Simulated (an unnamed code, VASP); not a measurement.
# B26P27W (W_B): VASP beside the unnamed code, part 2 of 2

One calculation is typed for both programs; each brings its own data sets. How far apart do they land? The structure shown is the start of the unnamed-code relaxation below; VASP solves that cell, so the two are compared at the walk's first step.

VASP 6.6.1 and the unnamed code.

So far: The starting structure; the unnamed code: relaxation, r2SCAN.

## (3) VASP: single point, r2SCAN, start cell

Level of this step: r2SCAN, spin-polarised from a ferromagnetic start; plane waves and PAW (B, P, W) (VASP).

The same cell, functional and mesh now go to VASP, with its own data sets.

Lines of VASP's logs that name or quote its potential files are left out.

INCAR reads:

```
SYSTEM = B26P27W
PREC = Accurate
ENCUT = 580
EDIFF = 1E-06
NELM = 200
ISMEAR = 0
SIGMA = 0.01
LREAL = Auto
ALGO = Normal
METAGGA = R2SCAN
LASPH = .TRUE.
NBANDS = 152
ISPIN = 2
MAGMOM = 0 0 0.02 0 0.02 0.03 0 0 0 0 0 0 0.02 0 0.03 0 0 0.02 0.02 0 0.03 0.03 0.03 0 0.02 0.03 0.01 0.01 0 0 0 0 0 0.01 0 0.01 0 0 0 0 0 0.01 0.01 0 0 0 0 0 0 0 0 0 0 0.95
LMAXMIX = 4
LORBIT = 11
LWAVE = .FALSE.
LCHARG = .FALSE.
ISIF = 2
ISYM = 0
NUPDOWN = 3
GGA_COMPAT = .FALSE.
LMIXTAU = .TRUE.
KPAR = 4
```

POSCAR reads:

```
B26P27W
1.0
    0.0000000000      6.8045562257      6.8045562257
    6.8045562257      0.0000000000      6.8045562257
    6.8045562257      6.8045562257      0.0000000000
B P W
26 27 1
Direct
    0.0048195648      0.0010847144      0.9995134143
    0.0005426511      0.0057969247      0.3301759035
    0.9951627264      0.0055013874      0.6665675688
    0.9941025544      0.3373146498      0.0018319343
    0.0021438577      0.3308887347      0.3381407874
    0.9978642252      0.3286374491      0.6686605047
    0.0025302164      0.6614600351      0.0042450968
    0.9958839344      0.6717244811      0.3305144267
    0.9950388388      0.6717720228      0.6653090003
    0.3366888191      0.0037079567      0.9978895023
    0.3381597453      0.9993286851      0.3279681916
    0.3322786858      0.0033079306      0.6699784451
    0.3291963393      0.3302387291      0.0028561745
    0.3313669437      0.3299521564      0.3394997298
    0.3346930975      0.3292391048      0.6720114947
    0.3284586718      0.6674566789      0.0053031379
    0.3388708130      0.6623362862      0.3313424748
    0.3336133062      0.6710013627      0.6608609512
    0.6677675736      0.0054219553      0.9977654678
    0.6677896176      0.0022552536      0.3362235426
    0.6614858267      0.9998642821      0.6718746011
    0.6694457139      0.3281602688      0.9983121603
    0.6634961708      0.3391599575      0.3338031055
    0.6699882180      0.6699475100      0.9944182253
    0.6615657731      0.6710051837      0.3358194751
    0.6676461843      0.6700492800      0.6604806913
    0.2557238771      0.2499295242      0.2487926389
    0.2504197105      0.2460642464      0.5810822732
    0.2556533361      0.2460787220      0.9174064102
    0.2555291546      0.5844074717      0.2462161300
    0.2501648812      0.5778528194      0.5882048538
    0.2563046644      0.5819982037      0.9144212045
    0.2558672369      0.9141646852      0.2463619881
    0.2476694209      0.9230183853      0.5810652993
    0.2495282490      0.9112015236      0.9214070385
    0.5878804388      0.2524631207      0.2453377479
    0.5776164337      0.2530834404      0.5826085300
    0.5787361981      0.2473993813      0.9205759777
    0.5874139867      0.5793651150      0.2532292251
    0.5808426544      0.5837276331      0.5796150945
    0.5886154610      0.5785477950      0.9176569041
    0.5878856559      0.9129694566      0.2464711797
    0.5813066082      0.9228689266      0.5824076352
    0.5876367786      0.9125621560      0.9196172818
    0.9139654070      0.2457030179      0.2548674656
    0.9229221997      0.2468224149      0.5819131871
    0.9170380541      0.2442660395      0.9211644069
    0.9135367236      0.5792684885      0.2545440059
    0.9132231102      0.5854540499      0.5882821550
    0.9197699001      0.5771718051      0.9191237154
    0.9166906398      0.9182454803      0.2542093772
    0.9205593711      0.9155048167      0.5778592857
    0.9119197188      0.9145222397      0.9188641834
    0.6621653713      0.3310101975      0.6684901041
```

KPOINTS reads:

```
Points of the shifted mesh
8
Reciprocal
 0.2500000000  0.2500000000  0.2500000000 1
 0.2500000000  0.2500000000  0.7500000000 1
 0.2500000000  0.7500000000  0.2500000000 1
 0.2500000000  0.7500000000  0.7500000000 1
 0.7500000000  0.2500000000  0.2500000000 1
 0.7500000000  0.2500000000  0.7500000000 1
 0.7500000000  0.7500000000  0.2500000000 1
 0.7500000000  0.7500000000  0.7500000000 1
```

Potentials, in the order of the species: B, P and W (PBE family, release 64).

On the command line:

```bash
> mpirun -np 8 vasp_std
```

Numbers of over 12 decimals in the logs are rounded to 6 here.

Output:

```text
[banner, memory and clock lines left out]
running    8 mpi-ranks, on    1 nodes
[...]
|                                                                             |
|           W    W    AA    RRRRR   N    N  II  N    N   GGGG   !!!           |
|           W    W   A  A   R    R  NN   N  II  NN   N  G    G  !!!           |
|           W    W  A    A  R    R  N N  N  II  N N  N  G       !!!           |
|           W WW W  AAAAAA  RRRRR   N  N N  II  N  N N  G  GGG   !            |
|           WW  WW  A    A  R   R   N   NN  II  N   NN  G    G                |
|           W    W  A    A  R    R  N    N  II  N    N   GGGG   !!!           |
|                                                                             |
|     For optimal performance we recommend to set                             |
|       NCORE = 2 up to number-of-cores-per-socket                            |
|     NCORE specifies how many cores store one orbital (NPAR=cpu/NCORE).      |
|     This setting can greatly improve the performance of VASP for DFT.       |
[...]
|                                                                             |
|     You enforced a specific xc type in the INCAR file but a different       |
|     [... a line on the potential file left out ...]
|     I HOPE YOU KNOW WHAT YOU ARE DOING!                                     |
|                                                                             |

 LDA part: xc-table for (None), standard interpolation
 POSCAR, INCAR and KPOINTS ok, starting setup
[...]
entering main loop
       N       E                     dE             d eps       ncg     rms          rms(c)
DAV:   1     0.638795148781E+03    0.63880E+03   -0.10657E+05  4864   0.145E+03
DAV:   2    -0.468062150917E+03   -0.11069E+04   -0.10400E+04  5856   0.247E+02
DAV:   3    -0.545663567491E+03   -0.77601E+02   -0.76031E+02  6112   0.625E+01
DAV:   4    -0.547535332671E+03   -0.18718E+01   -0.18553E+01  6072   0.106E+01
[...]
DAV:  16    -0.498133441327E+03   -0.86599E-04   -0.48620E-05  5344   0.208E-02    0.166E-02
DAV:  17    -0.498133442867E+03   -0.15400E-05   -0.12082E-05  5696   0.951E-03    0.105E-02
DAV:  18    -0.498133443226E+03   -0.35908E-06   -0.12704E-06  3264   0.307E-03
   1 F= -.49813344E+03 E0= -.49813344E+03  d E =-.251116E-49  mag=     3.0000
```

Parts of OUTCAR (step 3):

```text
  FREE ENERGIE OF THE ION-ELECTRON SYSTEM (eV)
  ---------------------------------------------------
  free  energy   TOTEN  =      -498.1334432258 eV

  energy  without entropy=     -498.1334432258  energy(sigma->0) =     -498.13344323

 magnetization (x)
# of ion       s       p       d       tot
------------------------------------------
    1        0.000   0.001   0.000   0.001
    2        0.000   0.002   0.000   0.002
    3        0.013   0.032   0.000   0.045
    4        0.000  -0.002   0.000  -0.001
    5        0.013   0.032   0.000   0.045
    6        0.013   0.027   0.000   0.040
    7        0.001  -0.002   0.000  -0.001
    8        0.000   0.001   0.000   0.002
    9        0.000  -0.001   0.000  -0.001
   10        0.000   0.001   0.000   0.002
   11        0.001  -0.002   0.000  -0.000
   12        0.000  -0.002   0.000  -0.001
   13        0.013   0.039   0.000   0.052
[...]
--------------------------------------------------
tot          0.238   0.583   1.162   1.983

[... 1 further part left out ...]
```

The run ends at a pressure of 9.23 GPa, with forces up to 13 eV/Å.

## (4) Differences

Known differences besides the potentials themselves: VASP starts from the moments at which the unnamed code ended; VASP keeps PBE cores, the unnamed code makes them for the functional; fixed occupations in the unnamed code, narrow Gaussian smearing in VASP; the data sets hold 227 valence electrons in the unnamed code (on its PAW soft_1 files) and 219 in VASP; the cutoff is 500 eV in the unnamed code and 580 eV in VASP (PREC = Accurate, projectors in real space). Total energies have different zeros and are not compared.

Forces on 7 of the 54 atoms, those with the largest forces and the largest differences (eV/Å; atoms numbered as in POSCAR):

```csv
atom,"unnamed code x, y, z","VASP x, y, z"
B16,"-1.473, 0.514, 0.703","-1.472, 0.513, 0.698"
P30,"0.747, -0.008, -1.703","0.744, -0.007, -1.700"
P37,"-7.400, -6.804, -6.964","-7.669, -7.098, -7.238"
P38,"6.568, 6.184, -5.943","6.830, 6.442, -6.197"
P40,"6.480, -5.824, 6.495","6.717, -6.074, 6.738"
P46,"-4.140, 4.117, 4.537","-4.334, 4.315, 4.738"
W54,"-0.641, 2.964, 2.739","-0.675, 3.050, 2.827"
```

The forces differ by 68 meV/Å r.m.s., which is 3.6 % of the r.m.s. force of 1.882 eV/Å (both taken over all components). Moments aren't recorded for both runs of this pair, so they may hold unlike magnetic states.

## (5) Outcome

* r.m.s. force difference (single point, r2SCAN, start cell): 3.6 % of the r.m.s. force

In words: The r.m.s. force difference is 3.6 % of the r.m.s. force (single point, r2SCAN, start cell), beyond the 3 % picked in this series as the mark of a large difference. The data sets hold unlike numbers of valence electrons (227 in the unnamed code and 219 in VASP), so part of the differences may come from the potentials. What causes the difference of the single point, r2SCAN, start cell pair stays open here. VASP runs on this material, other cells and data sets included, that failed, so that no pair exists: single point, r2SCAN (timeout). How closely two codes agree says nothing of how well the functional describes the real material.

[Lines on the potential files, build, host, timing and source positions are cut from VASP's logs without a mark.]

[Logs are printed without paths, hosts, clocks, repeated set-up lines and the standing remarks that a program may print on its own settings, such as how far it seeks lower states.]

[Hosts, paths, dates, database ids (printed as entryN), source tags and the programs' standing remarks are cut or masked in the printed files.]

[VASP runs that did not converge can be left out without a line of their own.]
